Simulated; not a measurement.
A relaxation of cell and atoms of a 12-atom cell of ZrO₂ started from a crystallographic database with a PAW code, at the level PBE. The input holds the cell as the database lists it.

```yaml
crystal:
  lattice:
    - [5.26, 0.0, 0.0]
    - [0.0, 5.068, 0.0]
    - [0.0, 0.0, 5.077]
  atoms:
    - { symbol: Zr, position: [0.97, 0.733, 0.75] }
    - { symbol: Zr, position: [0.03, 0.267, 0.25] }
    - { symbol: Zr, position: [0.47, 0.267, 0.75] }
    - { symbol: Zr, position: [0.53, 0.733, 0.25] }
    - { symbol: O, position: [0.639, 0.932, 0.894] }
    - { symbol: O, position: [0.361, 0.068, 0.394] }
    - { symbol: O, position: [0.139, 0.068, 0.894] }
    - { symbol: O, position: [0.861, 0.932, 0.394] }
    - { symbol: O, position: [0.771, 0.463, 0.0] }
    - { symbol: O, position: [0.229, 0.537, 0.5] }
    - { symbol: O, position: [0.271, 0.537, 0.0] }
    - { symbol: O, position: [0.729, 0.463, 0.5] }
kpoints:
  mp_grid: { grid: [4, 4, 4] }
hamiltonian:
  xc: pbe
scf:
  occupations: { method: fermi_dirac, width: 0.02 }
relax:
  f_tol: 0.005
  cell: {}
```

The trajectory has 10 recorded frames, each with fractional positions and then forces in eV/Å along x, y and z. The last, and any step after a large change of cell, is solved on a basis re-selected at its cell; pressure is positive in compression.

Step 1: energy 0.0 meV/atom from step 1, largest force component 0.191 eV/Å, pressure +6.18 GPa; a = 5.260 Å, b = 5.068 Å, c = 5.077 Å, α = 90.00°, β = 90.00°, γ = 90.00°
```
Zr 0.9700 0.7330 0.7500    -0.004   0.181   0.152
Zr 0.0300 0.2670 0.2500     0.004  -0.181   0.152
Zr 0.4700 0.2670 0.7500    -0.004  -0.181   0.152
Zr 0.5300 0.7330 0.2500     0.004   0.181   0.152
O  0.6390 0.9320 0.8940    -0.191   0.126  -0.033
O  0.3610 0.0680 0.3940     0.191  -0.126  -0.033
O  0.1390 0.0680 0.8940    -0.191  -0.126  -0.033
O  0.8610 0.9320 0.3940     0.191   0.126  -0.033
O  0.7710 0.4630 0.0000    -0.075  -0.001  -0.119
O  0.2290 0.5370 0.5000     0.075   0.001  -0.119
O  0.2710 0.5370 0.0000    -0.075   0.001  -0.119
O  0.7290 0.4630 0.5000     0.075  -0.001  -0.119
```

Step 2: energy -4.6 meV/atom from step 1, largest force component 0.087 eV/Å, pressure -1.34 GPa; a = 5.313 Å, b = 5.106 Å, c = 5.145 Å, α = 90.00°, β = 90.00°, γ = 90.00°
```
Zr 0.9682 0.7339 0.7505     0.037  -0.014   0.051
Zr 0.0318 0.2661 0.2505    -0.037   0.014   0.051
Zr 0.4682 0.2661 0.7505     0.037   0.014   0.051
Zr 0.5318 0.7339 0.2505    -0.037  -0.014   0.051
O  0.6354 0.9322 0.8940    -0.044   0.082  -0.021
O  0.3646 0.0678 0.3940     0.044  -0.082  -0.021
O  0.1354 0.0678 0.8940    -0.044  -0.082  -0.021
O  0.8646 0.9322 0.3940     0.044   0.082  -0.021
O  0.7717 0.4623 0.9995     0.003   0.087  -0.030
O  0.2283 0.5377 0.4995    -0.003  -0.087  -0.030
O  0.2717 0.5377 0.9995     0.003  -0.087  -0.030
O  0.7283 0.4623 0.4995    -0.003   0.087  -0.030
```

Step 3: energy -5.3 meV/atom from step 1, largest force component 0.066 eV/Å, pressure -0.30 GPa; a = 5.322 Å, b = 5.101 Å, c = 5.120 Å, α = 90.00°, β = 90.00°, γ = 90.00°
```
Zr 0.9687 0.7338 0.7508     0.018   0.005   0.033
Zr 0.0313 0.2662 0.2508    -0.018  -0.005   0.033
Zr 0.4687 0.2662 0.7508     0.018  -0.005   0.033
Zr 0.5313 0.7338 0.2508    -0.018   0.005   0.033
O  0.6360 0.9326 0.8936    -0.066   0.065  -0.009
O  0.3640 0.0674 0.3936     0.066  -0.065  -0.009
O  0.1360 0.0674 0.8936    -0.066  -0.065  -0.009
O  0.8640 0.9326 0.3936     0.066   0.065  -0.009
O  0.7715 0.4632 0.9996     0.020   0.041  -0.024
O  0.2285 0.5368 0.4996    -0.020  -0.041  -0.024
O  0.2715 0.5368 0.9996     0.020  -0.041  -0.024
O  0.7285 0.4632 0.4996    -0.020   0.041  -0.024
```

Step 4: energy -5.2 meV/atom from step 1, largest force component 0.072 eV/Å, pressure -0.17 GPa; a = 5.330 Å, b = 5.099 Å, c = 5.120 Å, α = 90.00°, β = 90.00°, γ = 90.00°
```
Zr 0.9691 0.7343 0.7495     0.005   0.004   0.072
Zr 0.0309 0.2657 0.2495    -0.005  -0.004   0.072
Zr 0.4691 0.2657 0.7495     0.005  -0.004   0.072
Zr 0.5309 0.7343 0.2495    -0.005   0.004   0.072
O  0.6364 0.9341 0.8948    -0.052   0.053  -0.012
O  0.3636 0.0659 0.3948     0.052  -0.053  -0.012
O  0.1364 0.0659 0.8948    -0.052  -0.053  -0.012
O  0.8636 0.9341 0.3948     0.052   0.053  -0.012
O  0.7746 0.4645 0.9997    -0.026   0.051  -0.060
O  0.2254 0.5355 0.4997     0.026  -0.051  -0.060
O  0.2746 0.5355 0.9997    -0.026  -0.051  -0.060
O  0.7254 0.4645 0.4997     0.026   0.051  -0.060
```

Step 5: energy -5.6 meV/atom from step 1, largest force component 0.022 eV/Å, pressure +0.32 GPa; a = 5.315 Å, b = 5.095 Å, c = 5.125 Å, α = 90.00°, β = 90.00°, γ = 90.00°
```
Zr 0.9689 0.7340 0.7502     0.021   0.016   0.022
Zr 0.0311 0.2660 0.2502    -0.021  -0.016   0.022
Zr 0.4689 0.2660 0.7502     0.021  -0.016   0.022
Zr 0.5311 0.7340 0.2502    -0.021   0.016   0.022
O  0.6352 0.9341 0.8947    -0.008   0.013  -0.005
O  0.3648 0.0659 0.3947     0.008  -0.013  -0.005
O  0.1352 0.0659 0.8947    -0.008  -0.013  -0.005
O  0.8648 0.9341 0.3947     0.008   0.013  -0.005
O  0.7732 0.4649 0.9991    -0.009   0.001  -0.017
O  0.2268 0.5351 0.4991     0.009  -0.001  -0.017
O  0.2732 0.5351 0.9991    -0.009  -0.001  -0.017
O  0.7268 0.4649 0.4991     0.009   0.001  -0.017
```

Step 6: energy -5.6 meV/atom from step 1, largest force component 0.008 eV/Å, pressure 0.00 GPa; a = 5.320 Å, b = 5.097 Å, c = 5.126 Å, α = 90.00°, β = 90.00°, γ = 90.00°
```
Zr 0.9695 0.7342 0.7503    -0.008  -0.007   0.000
Zr 0.0305 0.2658 0.2503     0.008   0.007   0.000
Zr 0.4695 0.2658 0.7503    -0.008   0.007   0.000
Zr 0.5305 0.7342 0.2503     0.008  -0.007   0.000
O  0.6354 0.9346 0.8952     0.001   0.001  -0.001
O  0.3646 0.0654 0.3952    -0.001  -0.001  -0.001
O  0.1354 0.0654 0.8952     0.001  -0.001  -0.001
O  0.8646 0.9346 0.3952    -0.001   0.001  -0.001
O  0.7736 0.4651 0.9985     0.001   0.002   0.001
O  0.2264 0.5349 0.4985    -0.001  -0.002   0.001
O  0.2736 0.5349 0.9985     0.001  -0.002   0.001
O  0.7264 0.4651 0.4985    -0.001   0.002   0.001
```

Step 7: energy -5.6 meV/atom from step 1, largest force component 0.004 eV/Å, pressure 0.00 GPa; a = 5.320 Å, b = 5.097 Å, c = 5.126 Å, α = 90.00°, β = 90.00°, γ = 90.00°
```
Zr 0.9694 0.7341 0.7503     0.000   0.004   0.000
Zr 0.0306 0.2659 0.2503     0.000  -0.004   0.000
Zr 0.4694 0.2659 0.7503     0.000  -0.004   0.000
Zr 0.5306 0.7341 0.2503     0.000   0.004   0.000
O  0.6353 0.9346 0.8951     0.000  -0.001   0.001
O  0.3647 0.0654 0.3951     0.000   0.001   0.001
O  0.1353 0.0654 0.8951     0.000   0.001   0.001
O  0.8647 0.9346 0.3951     0.000  -0.001   0.001
O  0.7736 0.4652 0.9986    -0.001  -0.001   0.000
O  0.2264 0.5348 0.4986     0.001   0.001   0.000
O  0.2736 0.5348 0.9986    -0.001   0.001   0.000
O  0.7264 0.4652 0.4986     0.001  -0.001   0.000
```

Step 8: energy -7.1 meV/atom from step 1, largest force component 0.005 eV/Å, pressure +0.23 GPa; a = 5.320 Å, b = 5.097 Å, c = 5.126 Å, α = 90.00°, β = 90.00°, γ = 90.00°
```
Zr 0.9694 0.7341 0.7503     0.000   0.005   0.000
Zr 0.0306 0.2659 0.2503     0.000  -0.005   0.000
Zr 0.4694 0.2659 0.7503     0.000  -0.005   0.000
Zr 0.5306 0.7341 0.2503     0.000   0.005   0.000
O  0.6353 0.9346 0.8951     0.000   0.000   0.001
O  0.3647 0.0654 0.3951     0.000   0.000   0.001
O  0.1353 0.0654 0.8951     0.000   0.000   0.001
O  0.8647 0.9346 0.3951     0.000   0.000   0.001
O  0.7736 0.4652 0.9986     0.000  -0.001   0.000
O  0.2264 0.5348 0.4986     0.000   0.001   0.000
O  0.2736 0.5348 0.9986     0.000   0.001   0.000
O  0.7264 0.4652 0.4986     0.000  -0.001   0.000
```

Step 9: energy -7.0 meV/atom from step 1, largest force component 0.002 eV/Å, pressure +0.01 GPa; a = 5.324 Å, b = 5.098 Å, c = 5.128 Å, α = 90.00°, β = 90.00°, γ = 90.00°
```
Zr 0.9694 0.7342 0.7501     0.001  -0.002   0.000
Zr 0.0306 0.2658 0.2501    -0.001   0.002   0.000
Zr 0.4694 0.2658 0.7501     0.001   0.002   0.000
Zr 0.5306 0.7342 0.2501    -0.001  -0.002   0.000
O  0.6355 0.9349 0.8953     0.001   0.000   0.001
O  0.3645 0.0651 0.3953    -0.001   0.000   0.001
O  0.1355 0.0651 0.8953     0.001   0.000   0.001
O  0.8645 0.9349 0.3953    -0.001   0.000   0.001
O  0.7740 0.4654 0.9986     0.000   0.000   0.000
O  0.2260 0.5346 0.4986     0.000   0.000   0.000
O  0.2740 0.5346 0.9986     0.000   0.000   0.000
O  0.7260 0.4654 0.4986     0.000   0.000   0.000
```

Step 10: energy -7.1 meV/atom from step 1, largest force component 0.002 eV/Å, pressure +0.01 GPa; a = 5.324 Å, b = 5.098 Å, c = 5.128 Å, α = 90.00°, β = 90.00°, γ = 90.00°
```
Zr 0.9694 0.7342 0.7501     0.001  -0.002   0.000
Zr 0.0306 0.2658 0.2501    -0.001   0.002   0.000
Zr 0.4694 0.2658 0.7501     0.001   0.002   0.000
Zr 0.5306 0.7342 0.2501    -0.001  -0.002   0.000
O  0.6355 0.9349 0.8953     0.001   0.000   0.001
O  0.3645 0.0651 0.3953    -0.001   0.000   0.001
O  0.1355 0.0651 0.8953     0.001   0.000   0.001
O  0.8645 0.9349 0.3953    -0.001   0.000   0.001
O  0.7740 0.4654 0.9986     0.000   0.001   0.000
O  0.2260 0.5346 0.4986     0.000  -0.001   0.000
O  0.2740 0.5346 0.9986     0.000  -0.001   0.000
O  0.7260 0.4654 0.4986     0.000   0.001   0.000
```

The walk took 8 steps and changed the volume by +2.8 %. The last SCF, on a fresh basis, lies 7.1 meV an atom below the first. At the end: it is orthorhombic, Pca2_1 (No. 29); conventional cell a = 5.324 Å, b = 5.098 Å, c = 5.128 Å, 11.60 Å³ an atom. Zr is surrounded by 7 O at 2.04–2.30 Å; O is surrounded by 3 Zr at 2.04–2.18 Å; O is surrounded by 4 Zr at 2.14–2.30 Å.

Command: `dft run input.yaml --threads 4 --pin off --max-ram 7372MiB --backend cpu --events-out ev --progress --plain --runs-dir out`. Wall time 51 s on 4 threads of Arm Neoverse V1, with other jobs on the host; peak host memory 0.53 GiB.

No spin polarisation and no zero-point or thermal motion.
